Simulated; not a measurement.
N on an O site in SnO

Theory: DFT PBE, scalar-relativistic, plane waves, PAW. Run with 420 eV cutoff, 3×3×3 k-mesh, Gaussian smearing of 0.02 eV, collinear spin in charge 0 alone.

Host crystal, relaxed:

```yaml
crystal:
  lattice:
    - [3.86826, 0.00000, 0.00000]
    - [0.00000, 3.86826, 0.00000]
    - [0.00000, 0.00000, 5.06624]
  atoms:
    - { symbol: Sn, position: [0.00000, 0.50000, 0.22878] }
    - { symbol: Sn, position: [0.50000, 0.00000, 0.77122] }
    - { symbol: O, position: [0.50000, 0.50000, 0.00000] }
    - { symbol: O, position: [0.00000, 0.00000, 0.00000] }
```

Supercell of 32 atoms, rows in host cell vectors: 2 0 -1; -2 0 -1; 0 2 1. Atoms relax at the host's cell from a start displaced at random by 0.05 Å near the defect, so other minima may exist. The cell is small, so energies carry finite-size errors of tenths of an eV. The host's Kohn–Sham gap is 0.49 eV.

Starting moments were lost in some runs.

Defect: N on an O site at (0.500, 0.500, 0.000) of the host cell, charge 0.

(1) Give the relaxed supercell.

Results:

(1)
```
CELL_PARAMETERS angstrom
7.73653 0.00000 -5.06624
-7.73653 0.00000 -5.06624
0.00000 7.73653 5.06624
ATOMIC_POSITIONS crystal
Sn 0.26599 0.75905 0.25005
Sn 0.01045 0.51162 0.75077
Sn 0.50786 0.51699 0.25005
Sn 0.01221 0.01142 0.25005
Sn 0.75983 0.76059 0.74921
Sn 0.26072 0.26142 0.75084
Sn 0.76047 0.26309 0.25013
Sn 0.50970 0.01087 0.74937
Sn 0.23921 0.49011 0.50192
Sn 0.98723 0.23819 0.99815
Sn 0.48978 0.24009 0.50040
Sn 0.98902 0.74060 0.50026
Sn 0.73884 0.49039 0.99991
Sn 0.23939 0.98976 0.99968
Sn 0.73327 0.98429 0.49183
Sn 0.49149 0.74247 0.00820
N 0.49936 0.75047 0.25001
O 0.24828 0.49912 0.75103
O 0.75149 0.50297 0.25012
O 0.25228 0.00260 0.25003
O 0.99955 0.75060 0.74990
O 0.49973 0.25071 0.75016
O 0.99988 0.25076 0.25006
O 0.74723 0.99817 0.74911
O 0.49983 0.49592 0.99549
O 0.25002 0.25072 0.50039
O 0.74942 0.25053 0.99974
O 0.24491 0.75078 0.99519
O 0.99990 0.50095 0.50046
O 0.49963 0.00547 0.50482
O 0.99960 0.00034 0.99971
O 0.75441 0.75062 0.50464
```
Around the defect: 4 Sn at 2.19 Å, 4 O at 2.79 Å. The run ended with a moment of 0.00 μB, which may not be the ground spin state.

Wall time of the runs with 32 atoms in the input, where recorded: PBE single point, 25 s on 4 threads of Intel Xeon at 2.5 GHz (Skylake/Cascade Lake); PBE relaxation (3 runs), 5 to 24 min each on 4 threads of Arm Neoverse V1. Launch command: `dft run input.yaml --threads 4 --pin off --max-ram 10240MiB --backend cpu --events-out ev --progress --plain --runs-dir out`. This isn't a like-for-like benchmark. The machines were shared, so the times are rough. The program was a development build.
